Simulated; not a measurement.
# Settings compared: CsSbF6

Launch command:

```bash
dft run input.yaml --threads 1 --pin off --max-ram 2560MiB --backend cpu --events-out ev --progress --plain --runs-dir out
```

input.yaml:

```yaml
crystal:
  lattice:
    - [3.944633, 2.277436, 2.748537]
    - [-3.944633, 2.277436, 2.748537]
    - [0.0, -4.554873, 2.748537]
  atoms:
    - { symbol: Cs, position: [0.5, 0.5, 0.5] }
    - { symbol: Sb, position: [0.0, 0.0, 0.0] }
    - { symbol: F, position: [0.1993, 0.2839, 0.9179] }
    - { symbol: F, position: [0.9179, 0.1993, 0.2839] }
    - { symbol: F, position: [0.2839, 0.9179, 0.1993] }
    - { symbol: F, position: [0.8007, 0.7161, 0.0821] }
    - { symbol: F, position: [0.0821, 0.8007, 0.7161] }
    - { symbol: F, position: [0.7161, 0.0821, 0.8007] }
  symmetry: { tolerance: 0.0003 }
kpoints:
  mp_grid: { grid: [4, 4, 4], shift: [0, 0, 0] }
magnetization:
  spin_polarized: false
scf:
  occupations: { method: fermi_dirac }
hamiltonian:
  pseudopotentials: { kind: paw }
  xc: pbe
basis:
  ecutwfc: 420
output:
  forces: true
  stress: true
  eigenvalues: true
  write_density: true
  write_potential: true
  elf: true
  volumetric_format: npy
relax:
  max_steps: 40
  cell: {}
```

Origin of the cell: a database entry, scaled a little.

The smearing width isn't typed, so it takes its default of 0.1 eV.

Output of this run (shortened):

```
Warning: crystal.lattice misses the space group found at crystal.symmetry.tolerance 3.0e-4 in a digit that the deck types, which is why this is a warning: making the lattice exact moves one o […]
Pseudopotentials: kind: paw
Pseudopotential: Cs, paw, valence charge 9, recommended cutoff 420 eV (normal), Cs.paw
Pseudopotential: Sb, paw, valence charge 15, recommended cutoff 420 eV (normal), Sb.paw
Pseudopotential: F, paw, valence charge 7, recommended cutoff 420 eV (normal), F.paw
Functional definition: PBE
  exchange = pbe_x(kappa = kappa, mu = beta*pi^2/3)
  correlation = pbe_c(beta = beta)
Crystal: 8 atoms, lattice volume = 148.151 Å³
Basis set: ecut = 420 eV, 2865 PW (Γ), exchange–correlation on 72×72×72 points (8 copies of the dense FFT grid, shifted against one another)
Bands: 41, of which v1, the nominal top of the filled ones, is band 33 counted from 1 (32 counted from 0)
Symmetry: 6 space group operations
[… 8 lines left out …]
Initial density: superposition of atomic densities (neutral atoms: chi_scale 0, normalization atom), corrected by the library's trained network
Functional: x = pbe(κ = 0.804, μ = 0.219515), c = pbe(β = 0.066725)
SCF iter   1: F=—  HF=-17009.094289 eV  Δρ=6.56e-4  dr2=9.87e-5  defer=8
SCF iter   2: F=—  HF=-17009.096032 eV  Δρ=3.41e-4  dr2=4.27e-5  defer=18
SCF iter   3: F=—  HF=-17009.096305 eV  Δρ=1.46e-4  dr2=1.37e-5  defer=18
SCF iter   4: F=—  HF=-17009.096318 eV  Δρ=2.55e-5  dr2=7.92e-7  defer=18
SCF iter   5: F=—  HF=-17009.096319 eV  Δρ=1.17e-5  dr2=1.50e-7  defer=18
SCF iter   6: F=-17009.096319 eV  HF=-17009.096319 eV  Δρ=1.30e-6  dr2=1.69e-9
relax step   1: F+E_penalty+E_count = -17009.096319 eV  Δ(F+E_penalty+E_count) = +0.000e0 eV  max|allowed force component| = 1.084e0 eV/Å  Δτ_max = 0.0000 Å  P = +6.560 GPa  Ω = 148.151 Å³  ( […]
relax step   2: F+E_penalty+E_count = -17009.276448 eV  Δ(F+E_penalty+E_count) = -1.801e-1 eV  max|allowed force component| = 2.488e-1 eV/Å  Δτ_max = 0.0068 Å  P = +0.774 GPa  Ω = 159.235 Å³ […]
relax step   3: F+E_penalty+E_count = -17009.299587 eV  Δ(F+E_penalty+E_count) = -2.314e-2 eV  max|allowed force component| = 1.124e-2 eV/Å  Δτ_max = 0.0229 Å  P = +0.106 GPa  Ω = 156.337 Å³ […]
relax step   4: F+E_penalty+E_count = -17009.298335 eV  Δ(F+E_penalty+E_count) = +1.251e-3 eV  max|allowed force component| = 5.188e-4 eV/Å  Δτ_max = 0.0026 Å  P = +0.002 GPa  Ω = 156.810 Å³ […]
relax step   5: F+E_penalty+E_count = -17009.337043 eV  Δ(F+E_penalty+E_count) = -3.871e-2 eV  max|allowed force component| = 7.331e-4 eV/Å  Δτ_max = 0.0000 Å  P = +0.459 GPa  Ω = 156.810 Å³  stress off target by 5.12e-1 GPa […]
[… 6 lines left out …]
relax step  12: F+E_penalty+E_count = -17009.325118 eV  Δ(F+E_penalty+E_count) = -7.325e-5 eV  max|allowed force component| = 3.463e-3 eV/Å  Δτ_max = 0.0042 Å  P = -0.009 GPa  Ω = 162.849 Å³ […]
relax step  13: F+E_penalty+E_count = -17009.348212 eV  Δ(F+E_penalty+E_count) = -2.309e-2 eV  max|allowed force component| = 3.458e-3 eV/Å  Δτ_max = 0.0000 Å  P = +0.104 GPa  Ω = 162.849 Å³  stress off target by 1.32e-1 GPa […]
relax step  14: F+E_penalty+E_count = -17009.342893 eV  Δ(F+E_penalty+E_count) = +5.319e-3 eV  max|allowed force component| = 1.108e-2 eV/Å  Δτ_max = 0.0334 Å  P = -0.060 GPa  Ω = 164.827 Å³ […]
relax step  15: F+E_penalty+E_count = -17009.343103 eV  Δ(F+E_penalty+E_count) = -2.099e-4 eV  max|allowed force component| = 1.177e-3 eV/Å  Δτ_max = 0.0006 Å  P = -0.003 GPa  Ω = 164.770 Å³ […]
relax step  16: F+E_penalty+E_count = -17009.348322 eV  Δ(F+E_penalty+E_count) = -5.219e-3 eV  max|allowed force component| = 1.237e-3 eV/Å  Δτ_max = 0.0000 Å  P = +0.011 GPa  Ω = 164.770 Å³  stress off target by 1.41e-2 GPa […]
SCF 16 converged in 5 iterations: F = -17009.348322 eV  dr2 = 4.33e-11
basis re-selected at this cell: Δ(F+E_penalty+E_count) = -5.219e-3 eV, ΔP = +0.014 GPa vs the last step (what re-selecting the basis moved, of the pressure what is left beyond the Pulay corre […]
SCF converged after 5 iterations
Free energy (F): -17009.348322 eV
Harris-Foulkes:  -17009.348322 eV  (|F-HF|=3.27e-11)
Internal energy: -17009.348322 eV  (E = F + TS)
E sigma→0 (E₀):  -17009.348322 eV
Fermi energy:    2.026631 eV
--- Per-component energies (eV) ---
  E_band       = -663.054824
  E_kinetic    = 1586.879263
  E_local      = -7582.569757  (includes V_loc(G=0)·N_el)
  E_nonlocal   = 842.226053
  E_hartree    = 3126.456881
  E_xc         = -789.237487
  E_vxc        = -833.561290  (∫ρ·V_xc dr)
  E_paw        = -10855.352593  (= ΣΔE_a)
  E_vpaw       = -928.955500  (= ΣTr[D̂ρ^β])
  E_aug_tail   = 0.012273  (compensation charges beyond the density's cutoff)
  E_ewald      = -3337.762956
  E_smearing   = -0.000000  (= −TS)
  Σ components = -17009.348322   (vs F -17009.348322, Δ=0.00e0)
--- Forces (eV/Å), atoms counted from 1 ---
  atom   1  Cs    -0.000000     0.000000     0.000000
  atom   2  Sb     0.000000     0.000000     0.000000
  atom   3  F      0.000492    -0.000175     0.001237
  atom   4  F     -0.000094     0.000513     0.001237
  atom   5  F     -0.000397    -0.000338     0.001237
  atom   6  F     -0.000492     0.000175    -0.001237
  atom   7  F      0.000094    -0.000513    -0.001237
  atom   8  F      0.000397     0.000338    -0.001237
  max |Σ_I F_I| component: 5.96e-19 eV/Å
--- Stress (GPa, compression-positive) ---
        0.014091       0.000000       0.000000
       -0.000000       0.014091       0.000000
       -0.000000       0.000000       0.003576
  P = ⅓ Tr σ = 0.0106 GPa (0.106 kbar)
--- Relaxed structure (13 steps of the walk, 13 accepted, 3 SCFs on fresh bases) ---
  F+E_penalty+E_count = -17009.348322 eV   max|allowed force component| = 1.237e-3 eV/Å   (the final SCF, on the basis selected at the relaxed cell)
  cell:  # Å, volume = 164.7701 Å³
    - [4.113078, 2.374687, 2.811601]
    - [-4.113078, 2.374687, 2.811601]
    - [-3.667e-18, -4.749374, 2.811601]
  atoms:
    - { symbol: Cs, position: [0.5, 0.5, 0.500000] }
    - { symbol: Sb, position: [-2.018e-19, 0.0, -1.850e-19] }
    - { symbol: F, position: [0.217992, 0.266501, 0.917200] }
    - { symbol: F, position: [0.917200, 0.217992, 0.266501] }
    - { symbol: F, position: [0.266501, 0.917200, 0.217992] }
    - { symbol: F, position: [0.782008, 0.733499, 0.082800] }
    - { symbol: F, position: [0.082800, 0.782008, 0.733499] }
    - { symbol: F, position: [0.733499, 0.082800, 0.782008] }
```

The same input was run again with these changes:

1. `kpoints.mp_grid.grid` [4, 4, 4] → [3, 3, 3]; `scf.algorithm` default → direct_min
2. `basis.ecutrho_ratio` default → 9; `scf.initial_density.chi_scale` default → 0.1; `accuracy` default → high
3. `basis.ecutrho_ratio` default → 4
4. `relax.f_tol` default → 0.005; `relax.max_displacement` default → 0.5

| run | end | SCF iterations | volume (Å³/atom) | max force component (eV/Å) | gap on mesh (eV) | moment (μB) | ΔE(σ→0) (meV/atom) |
| --- | --- | --- | --- | --- | --- | --- | --- |
| base | converged | 96 | 20.60 | 0.001 | 5.04 | – | 0 |
| 1 | converged | 83 | 20.61 | 0.005 | 5.04 | – | -0.03 |
| 2 | converged | 97 | 20.60 | 0.001 | 5.04 | – | -0.01 |
| 3 | converged | 96 | 20.60 | 0.001 | 5.04 | – | 0.00 |
| 4 | converged | 106 | 20.61 | 0.004 | 5.03 | – | -0.06 |

Energies are compared only where functional, datasets, charge and starting cell are the same.

Caveats of the base run: no spin-orbit coupling, though heavy elements are present; the relaxation held the start's symmetry, so the end may be a saddle point.

Time of the base run: 95 s on 1 thread of Arm Neoverse V2, with other jobs on the host, peak memory 0.45 GiB, from the program's own first density.
